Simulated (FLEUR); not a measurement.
# LiBr under changes of volume

One of the cells (20.812 Å³/atom); the others are scaled copies at fixed shape and fractional positions:

```
CELL_PARAMETERS angstrom
0.00000 2.75065 2.75065
2.75065 0.00000 2.75065
2.75065 2.75065 0.00000
ATOMIC_POSITIONS crystal
Br 0.50000 0.50000 0.50000
Li 0.00000 0.00000 0.00000
```

* Program: FLEUR MaX-R8.1 (later development tree)
* Functional: PBEsol
* Potentials or basis: all-electron
* Basis: FLAPW
* Kmax: 4.1 1/bohr
* k mesh: 8 × 8 × 8
* Occupations: fermi-dirac, width 0.05 eV
* Spin: no spin polarisation

```csv
volume (Å³/atom),energy over the lowest point (meV/atom),gap on the mesh (eV)
19.563,0.09,5.04
19.979,0.00,4.94
20.395,1.41,4.85
20.812,?,?
21.228,8.09,4.68
21.644,13.09,4.60
22.060,19.04,4.53
```

Problem. What does the run at 20.812 Å³/atom give?

Solution. Energy over the lowest point 4.15 meV/atom; gap on the mesh 4.76 eV.

Worked out: A Birch-Murnaghan fit of order 3 (a polynomial in V^(-2/3)) to the other rows has its minimum at 19.79 Å³/atom with B0 = V·E''(V) = 29 GPa and B' = 4.4. It gives 4.16 meV/atom at 20.812 Å³/atom, against the run's 4.15. A straight line through the other rows of the gap, of slope -4.25 eV per unit of ln V (its deformation potential), gives 4.77 eV, against the run's 4.76.

Energies are extrapolated to zero smearing.

Spin-orbit coupling on Br is left out.

Time and hardware: 7 timed runs behind this (PBEsol equation of state; inputs of 2 atoms) needed 16 to 18 s of wall time each (median 16 s), on one thread of Intel Xeon 6975P-C (Granite Rapids). Launch command: `inpgen -f crystal.txt -profile fastHighL; fleur_MPI`. The hosts were shared with other jobs.
